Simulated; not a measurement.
Computed with DFT PBE, scalar-relativistic, plane waves, PAW, and for the lanthanide a 4f-in-core norm-conserving potential. Cutoff 690 eV, Γ-centred meshes of about 0.25 Å⁻¹ or finer for metals and 0.3 Å⁻¹ for insulators (2π included), Gaussian smearing. No spin polarisation.

This relaxed TmMg cell comes from a structure search over trial cells.

```cif
data_structure
_symmetry_space_group_name_H-M 'Pm-3m'
_symmetry_Int_Tables_number 221
_cell_length_a 3.7366
_cell_length_b 3.7366
_cell_length_c 3.7366
_cell_angle_alpha 90.000
_cell_angle_beta 90.000
_cell_angle_gamma 90.000
_cell_volume 52.17
loop_
_atom_site_label
_atom_site_type_symbol
_atom_site_symmetry_multiplicity
_atom_site_Wyckoff_symbol
_atom_site_fract_x
_atom_site_fract_y
_atom_site_fract_z
_atom_site_occupancy
Tm1 Tm 1 b 0.50000 0.50000 0.50000 1
Mg1 Mg 1 a 0.00000 0.00000 0.00000 1
```

Question: Is this structure dynamically stable?

Answer: As far as tested, yes. The phonons on a 4×4×4 q mesh of the computed 2-atom cell show no imaginary mode. (Phonon run: 12×12×12 k mesh, Gaussian smearing of 0.10 eV.) After random moves of the atoms it relaxes back. The optical modes at Γ lie at 219 cm⁻¹, and the highest mode on the mesh lies at 223 cm⁻¹. The cell is of the caesium chloride type. Around Tm lie 8 Mg at 3.24 Å and 6 Tm at 3.74 Å; Mg has 8 Tm at 3.24 Å and 6 Mg at 3.74 Å. It has the structure into which a cell as deposited in COD relaxes.

Phonons of metals hang on the k mesh and the smearing.

The lanthanide is trivalent by construction, without f bands, f moments or other valences.

Wall time of the runs, where recorded: PBE cell relaxation (3 runs, 2 atoms), 17 to 22 s each on one thread; PBE phonon run, 13 min on 3 threads. They ran on Arm Neoverse V2. Launch command of the longest: `dft run input.yaml --threads 3 --pin off --max-ram 8448MiB --backend cpu --events-out ev --progress --plain --runs-dir out`. This isn't a like-for-like benchmark. The hosts were shared, so the times are rough. The program was a development build.
